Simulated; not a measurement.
⁴³Ca NMR of the central transition in CaH4Cl2O2

Cell: a Materials Project structure (computed, not necessarily an observed phase).

Space group Pbcn (No. 60); a = 5.8986, b = 7.6007, c = 12.1259 Å.

```csv
site,Wyckoff,site symmetry,x,y,z
Ca,4c,.2.,0.0000,0.7824,0.7500
H5,8d,1,0.4013,0.7153,0.6033
H13,8d,1,0.2547,0.8510,0.5355
Cl,8d,1,0.7190,0.5511,0.6351
O,8d,1,0.2620,0.7865,0.6055
```

One atom of each set is listed.

Level of theory: DFT, LDA, plane waves and PAW, scalar-relativistic, 420 eV cutoff, Γ-centred 4×3×2 k-points, Fermi–Dirac smearing 0.02 eV.

⁴³Ca has I = 7/2 and Q = -40.80 mb (Pyykkö 2018); at 28.2 T its Larmor frequency is ν₀ = 80.9 MHz. Only the quadrupole interaction is simulated: positions count from each site's isotropic chemical shift, and J coupling is left out, as are shift anisotropy and dipolar coupling, which fast spinning averages.

Question: Simulate the second-order pattern (fast magic-angle spinning, Gaussian broadening 0.03 kHz) of site Ca (2 O at 2.34 Å, 4 Cl at 2.79 Å).

Answer: The calculation gives C_Q = 3.26 MHz and η = 0.22, so ν_Q = 0.233 MHz and the centre of gravity lies at -4.21 ppm (-0.341 kHz).

offset (kHz), height and a bar:
```
  -0.8863          0 
  -0.8642          1 
  -0.8420          4 #
  -0.8199          7 ##
  -0.7978          7 ##
  -0.7757          7 ##
  -0.7536          8 ##
  -0.7315          8 ##
  -0.7094          8 ##
  -0.6872          8 ##
  -0.6651          8 ##
  -0.6430          9 ###
  -0.6209          9 ###
  -0.5988         12 ####
  -0.5767         30 #########
  -0.5546         45 ##############
  -0.5325         54 ################
  -0.5103         72 ######################
  -0.4882         89 ###########################
  -0.4661         75 #######################
  -0.4440         63 ###################
  -0.4219         57 #################
  -0.3998         55 ################
  -0.3777         53 ################
  -0.3555         53 ################
  -0.3334         53 ################
  -0.3113         54 ################
  -0.2892         55 #################
  -0.2671         58 #################
  -0.2450         62 ###################
  -0.2229         69 #####################
  -0.2008         83 #########################
  -0.1786        100 ##############################
  -0.1565         87 ##########################
  -0.1344         70 #####################
  -0.1123         62 ###################
  -0.0902         50 ###############
  -0.0681         19 ######
  -0.0460          1 
  -0.0238          0
```

The largest force is 0.6 eV/Å, so the atoms aren't at the calculated equilibrium and relaxing them would move these values.

Hardware: 1 thread of Arm Neoverse N1 (aarch64; 8 cores open to the job, memory cap 2.5 GiB, no GPU), a shared host with a load of 0.8 a core. Wall time 2.7 min, CPU time 2.7 min, peak memory 0.99 GiB.
